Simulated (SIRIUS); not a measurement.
Runs of SIRIUS 7.10.0 on CuO (Tenorite). Symmetry: Cc, No. 9, monoclinic system. Conventional cell: a = 4.689 Å, b = 3.427 Å, c = 5.132 Å, α = 90.00°, β = 99.65°, γ = 90.00°. Cu (site symmetry 1) has 4 O at 1.91 to 2.02 Å as nearest neighbours. O (site symmetry 1) has 4 Cu at 1.91 to 2.02 Å as nearest neighbours. 

```csv
potentials or basis,cutoff (eV),radial cutoff for the potentials' integrals,gap on the mesh (eV),pressure (GPa),largest force (eV/Å)
"in-house norm-conserving set, PBE (scalar relativistic)",1254,6.5 bohr,none,5.7,0.75
GBRV 1.5 PBE (ultrasoft),557,-,none,(a),0.77
SG15 1.2 PBE (norm-conserving),1254,6.5 bohr,none,5.8,0.75
PseudoDojo 0.5 PBE standard (scalar relativistic),1254,6.5 bohr,none,5.5,0.74
PseudoDojo 0.4 PBE stringent (scalar relativistic),1416,6.5 bohr,none,5.5,0.74
```

Alike in all rows: task single point; level PBE; no spin polarisation; cell as given; k mesh 5 × 5 × 3; smearing fermi-dirac 0.05 eV; the mesh is coarse, so values aren't converged.

Question: Fill in the values left out.

Answer: (a) 6.6.

Caveats: all runs use coarse meshes; the run has no spin polarisation; semilocal functionals often make such compounds metallic where correlation or magnetic order opens a gap, which also shifts bond lengths.

A gap of «none» marks a metal or a gap under the smearing width.

Time and hardware: 5 timed runs behind this (PBE single point; inputs of 4 atoms) needed 40 s to 2 min of wall time each (median 98 s), on one thread of Arm Neoverse V1. The hosts were shared with other jobs, which can slow a run.
